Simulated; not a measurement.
**TiHg: stiffness from a series of strains**

```yaml
crystal:
  lattice:
    - [3.00900, 0.00000, 0.00000]
    - [0.00000, 3.00900, 0.00000]
    - [0.00000, 0.00000, 4.04100]
  atoms:
    - { symbol: Ti, position: [0.50000, 0.50000, 0.50000] }
    - { symbol: Hg, position: [0.00000, 0.00000, 0.00000] }
```

Atom numbers follow the list: Ti1, Hg2.

The cell comes from COD entry 1522697, which wasn't checked; take it as a given geometry.

Spin–orbit coupling is left out, though it moves levels of the heavy atoms by tenths of an eV or more.

Method: DFT, LDA, all-electron LAPW, scalar-relativistic.

Numerical set-up: a Γ-centred 14×14×10 k mesh, Fermi–Dirac smearing of 0.08 eV, basis error target 1 meV/atom, no spin polarisation.

The strain is applied along the Cartesian axes of the cell as listed (γ is the engineering shear, twice εxy = εyz = εzx). Fractional coordinates are held (clamped ions).

σ is the change of stress from the unstrained cell, whose pressure is -6.65 GPa (positive in compression); in σ tension is positive, so slopes are stress–strain coefficients at that pressure. In a metal the k mesh adds noise.

Only quantities that a quadratic follows smoothly over the whole series are listed; rougher ones are left out.

```csv
γ,σxy (GPa),σyz (GPa)
-0.0200,-0.76,-1.57
0.0000,0.00,0.00
0.0100,0.32,0.72
0.0200,0.59,1.40
```

Task: Fit the series and read off the stiffness at zero strain.

Result: Least-squares fits y = p0 + p1 x + p2 x² to the rows give σxy (GPa): p1 = 33.8, p2 = -220; σyz (GPa): p1 = 74.2, p2 = -210.

Task: One run, at γ = -0.0100, is withheld. Predict its row.

Result: The fits give -0.36, -0.76; the run gave -0.36, -0.76.

Cost: 5 timed runs behind this (inputs of 2 atoms) took 40 s to 2.3 min of wall time each (median 2.3 min), on one thread of Arm Neoverse V1 or Intel Xeon 6975P-C (Granite Rapids). Launch command: `dft run input.yaml --threads 1 --pin off --max-ram 3072MiB --backend cpu --events-out ev --progress --plain --runs-dir out`. The hosts were shared with other jobs. The program was a development build.
